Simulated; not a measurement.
## BN: random displacements

Computed with DFT PBE, scalar-relativistic, plane waves, PAW. Settings: plane waves to 420 eV, k-mesh 12×12×4 (Γ-centred), Gaussian smearing 0.05 eV. No spin polarisation. Energies are free energies at this smearing, counted from the undisturbed cell; pressure is positive in compression.

Zero of the scan (relaxed at this level):

```
B N
1.0
     2.51218    0.00000    0.00000
    -1.25609    2.17561    0.00000
     0.00000    0.00000    8.34369
B N
2 2
Direct
  0.33333 0.66667 0.25000
  0.66667 0.33333 0.75000
  0.33333 0.66667 0.75000
  0.66667 0.33333 0.25000
```

The cell holds layers and no dispersion correction was added, so their binding is poorly described.

After a displacement of all atoms with no net shift, the run gives ΔE = 479.5 meV/atom; stress (xx, yy, zz, yz, xz, xy; compression positive) (11.79, 28.13, -0.46, -2.50, 1.15, 10.11) GPa; gap on the mesh 2.30 eV.

```tsv
atom	Fx (eV/Å)	Fy	Fz
B1	8.815	2.084	-0.487
B2	1.169	7.865	1.191
N3	-1.169	-7.863	-1.185
N4	-8.816	-2.086	0.481
```

Which displacements (Å, in the unstrained cell) and strain were applied?

```tsv
atom	ux	uy	uz
B1	-0.12	0.10	0.13
B2	-0.04	-0.15	-0.15
N3	0.02	0.01	-0.05
N4	0.14	0.04	0.08
```
The cell is not strained.

Cost: 1 run of about 0.11 core-minutes, on Intel Xeon 6975P-C (Granite Rapids) (shared hosts).